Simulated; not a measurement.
**Ag on a K site in K2S**

Method: DFT PBE, scalar-relativistic, plane waves, PAW. Run with 420 eV cutoff, 2×2×2 k-mesh, shifted by half a step, Gaussian smearing of 0.01 eV, collinear spin in charge +1, -1 alone.

Host crystal, relaxed:

```cif
data_structure
_symmetry_space_group_name_H-M 'P 1'
_symmetry_Int_Tables_number 1
_cell_length_a 5.2765
_cell_length_b 5.2765
_cell_length_c 5.2765
_cell_angle_alpha 60.000
_cell_angle_beta 60.000
_cell_angle_gamma 60.000
_cell_volume 103.88
loop_
_atom_site_label
_atom_site_type_symbol
_atom_site_fract_x
_atom_site_fract_y
_atom_site_fract_z
_atom_site_occupancy
K1 K 0.75000 0.75000 0.75000 1
K2 K 0.25000 0.25000 0.25000 1
S1 S 0.00000 0.00000 0.00000 1
```

Supercell of 48 atoms, rows in host cell vectors: 1 1 1; 1 -3 1; 1 1 -3. Atoms relax at the host's cell, keeping the symmetry that the supercell leaves at the site. The cell is small, so energies carry finite-size errors of tenths of an eV. The host's Kohn–Sham gap is 2.32 eV. Atoms are taken from and returned to the elements' standard states. Charged cells are corrected for image charges with the computed static dielectric tensor (mean 6.4) and aligned with the host's potential at far atoms (alignment terms reach 0.08 eV; the program doubts the alignment in some charges, where it is up to 0.08 eV). No band-filling term is added, and the Fermi level counts from the host's valence band top.

Defect: Ag on a K site set at (0.750, 0.750, 0.750) of the host cell. Before relaxation its nearest neighbours are 4 S at 3.23 Å, 6 K at 3.73 Å.

```tsv
charge	E_f at the valence band top (eV)	over the neutral state (eV)	moment (μB)	largest move (Å)	atoms near the site
+1	2.18	0.10	1.00	0.35	4 S at 2.88 Å, 6 K at 3.70 Å
0	2.08	0.00	0.00	0.22	4 S at 3.01 Å, 6 K at 3.64 Å
-1	4.59	2.51	1.00	0.23	4 S at 3.43 Å, 6 K at 3.50 Å
```

Among the charges computed the stable one is 0 at the valence band top and stays so across the gap. In charge +1 the extra carrier would gain by moving to a band edge of the host, so it isn't bound in the gap. In charge +1 the cell has partly filled bands: a level of the defect may be part filled, the carrier may sit in the host's bands, or levels may cross between the k points, so transitions that involve it are doubtful.

Run times: 7 of the runs behind this took 4.4 s to 6.6 min of wall time each (median 25 s), on 1 to 10 threads of various AMD EPYC and Intel Xeon processors (where recorded). Of these: PBE single point, 7.4 s on 4 threads; PBE relaxation (3 runs), 1.8 to 6.6 min each on 4 threads. Launch command of the longest: `dft run input.yaml --threads 4 --pin off --max-ram 6144MiB --backend cpu --events-out ev --progress --plain --runs-dir out`. The times give a sense of scale, and aren't a controlled comparison. Some machines were shared with other jobs. The program was a development build.
